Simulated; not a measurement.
# Zr2O (Pn-3m), work and stress of cleavage

All numbers below come from an electronic-structure code, DFT PBEsol, scalar-relativistic, plane waves, PAW. Settings: plane waves to 420 eV, k-mesh 10×10×5 (Γ-centred), Gaussian smearing 0.15 eV. No spin polarisation. Energies are free energies at this smearing, counted from the undisturbed cell; pressure is positive in compression.

Zero of the scan (relaxed at this level; it needn't be the usual structure):

```
Zr O
1.0
     0.00000   -4.80029    0.00000
     0.00000    0.00000   -4.80029
     9.60058    0.00000    0.00000
Zr O
8 4
Direct
  0.75000 0.25000 0.06250
  0.75000 0.25000 0.56250
  0.75000 0.75000 0.31250
  0.75000 0.75000 0.81250
  0.25000 0.75000 0.06250
  0.25000 0.75000 0.56250
  0.25000 0.25000 0.31250
  0.25000 0.25000 0.81250
  0.00000 0.00000 0.93750
  0.00000 0.00000 0.43750
  0.50000 0.50000 0.18750
  0.50000 0.50000 0.68750
```

The cut lies on the cell's a–b face, a (1 0 0) plane (indices in the standard cell, whose axes needn't be the Cartesian ones shown) of area 23.04 Å², between layers 1.20 Å apart. Vector c is lengthened by d along the normal with the atoms' Cartesian places fixed: one unrelaxed cut a cell. The traction is positive where the two halves pull on each other.

| d (Å) | energy (J/m²) | traction (GPa) |
| --- | --- | --- |
| 0.00 | 0.00 | 0.0 |
| 0.50 | 0.66 | 21.7 |
| 1.00 | 1.80 | 21.4 |
| 2.00 | 3.24 | 8.1 |
| 3.00 | 3.71 | 2.3 |
| 6.00 | 3.86 | 0.0 |

Task: What are the work of separation and the cleavage stress, and do they fit the universal binding curve?

Result: The energy levels off near W ≈ 3.86 J/m² (the traction is down to 0.0 GPa), the energy of the two unrelaxed faces, 1.93 J/m² each on average. The largest sampled traction is 21.7 GPa at d = 0.50 Å, and a parabola through it and its two neighbours peaks at σ_max ≈ 24.3 GPa, d ≈ 0.74 Å. The curve E = W[1 − (1 + d/ℓ)exp(−d/ℓ)] peaks in traction at d = ℓ with σ_max = W/(eℓ); with 1 J/m² per Å = 10 GPa this W and σ_max give ℓ = 0.58 Å. A parabola through that curve at the same three d peaks at 0.68 Å, against 0.74 Å here, a fair fit. Real crystals break at far lower stress, because cracks concentrate it, and on the plane of lowest W, which needn't be this one.

The cut is rigid; relaxing the faces lowers these energies and usually the stresses.

No gap shows at this level, though a semilocal functional can close a small gap that the real compound has; without a gap these slopes depend on the k mesh and the smearing.

Cost: 6 runs of about 21 core-minutes in all, on Arm Neoverse V1 (shared hosts).